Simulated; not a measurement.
A run of the program is set up as follows.

File input.yaml:

```yaml
crystal:
  lattice:
    - [4.02, 0.0, 0.0]
    - [0.0, 4.02, 0.0]
    - [0.0, 0.0, 4.02]
  atoms:
    - { symbol: Ba, position: [0.0, 0.0, 0.0] }
    - { symbol: Fe, position: [0.5, 0.5, 0.5], spin: 3.0 }
    - { symbol: O, position: [0.5, 0.0, 0.5] }
    - { symbol: O, position: [0.0, 0.5, 0.5] }
    - { symbol: O, position: [0.5, 0.5, 0.0] }
hamiltonian:
  xc: pbesol
  pseudopotentials: { kind: paw }
magnetization:
  spin_polarized: true
kpoints:
  mp_grid: { grid: [7, 7, 7] }
scf:
  occupations: { method: fermi_dirac, width: 0.05 }
output:
  forces: true
  stress: true
  eigenvalues: true
```

Potentials or basis: built-in PAW.

Launch:

```sh
$ dft run input.yaml --threads 2 --pin off --max-ram 5632MiB --backend cpu --events-out ev --progress --plain --runs-dir out
```

Question: What does it give for the net moment?

Answer: 3.86 μB per cell.

Question: Estimate the pressure.

Answer: -12.3 GPa.

Caveat: the pressure holds a Pulay correction of +0.6 GPa for the finite cutoff; a cell with one magnetic atom can't hold antiferromagnetic order, which such compounds often take; semilocal functionals often make such compounds metallic where correlation or magnetic order opens a gap, which also shifts bond lengths; the PAW data sets come from PBE, with cores solved anew for the run's functional, which leaves a small shift of forces and pressure. The run has no spin-orbit coupling, so splittings on Ba are missing.
